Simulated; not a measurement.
## Which way does TlBr + HgI ⇌ TlI + HgBr run?

Plane-wave DFT with scalar-relativistic PAW potentials, cutoff 420 eV, Γ-centred meshes chosen by cell and gap, Gaussian smearing with energies taken to zero width. Every cell was relaxed (cell and atoms) in a run of its own, within the symmetry of its start. Functional: PBE+D3(BJ).

Total energies hold large constants for each element; a whole number of eV per atom of each element is taken off below, which cancels in a balanced reaction.

```tsv
compound	lowest structure computed	structures tried	V (Å³/atom)	gap on mesh (eV)	E (eV per formula unit, common shift removed)
TlBr	Fm-3m	3	38.92	2.31	-2.5802
HgI	I4/mmm	1	34.86	1.26	-1.5161
TlI	Cmcm	3	38.67	2.22	-1.9436
HgBr	I4/mmm	1	30.50	1.91	-2.0434
```

Work out the reaction energy at 0 K.

ΔE = E(TlI) + E(HgBr) − E(TlBr) − E(HgI) = 0.109 eV, or 11 kJ per mole of reaction (27 meV/atom). The left side is lower: Tl takes Br and Hg takes I. Pauling's electronegativities (Tl 1.62, Hg 2.0; Br 2.96, I 2.66) would pair Tl with Br, the most ionic bond; the result follows that. All four are computed as solids; where they are solids at ordinary conditions entropy changes little. A lower structure that wasn't tried would shift the value, and mixed crystals may lie lower than either side. This functional puts TlBr lowest in Fm-3m, which isn't its usual phase at room temperature.

Spin-orbit coupling is left out, which matters for the bands of heavy elements. An atom lies near a switch of its D3 coefficient C6 between reference coordination numbers, so the dispersion energy changes steeply there and can make or shift the minimum. For Tl, Pb and Bi spin-orbit coupling shifts energies too.

Timing: 4 timed runs behind this (PBE+D3(BJ) cell relaxation; inputs of 2 to 4 atoms) took 28 to 74 s of wall time each, on 1 to 4 threads of various AMD EPYC, Arm Neoverse and Intel Xeon processors. Launch command of the longest: `dft run input.yaml --threads 1 --pin off --max-ram 2560MiB --backend cpu --events-out ev --progress --plain --runs-dir out`. The hosts were shared, so the times are rough. The program was a development build.
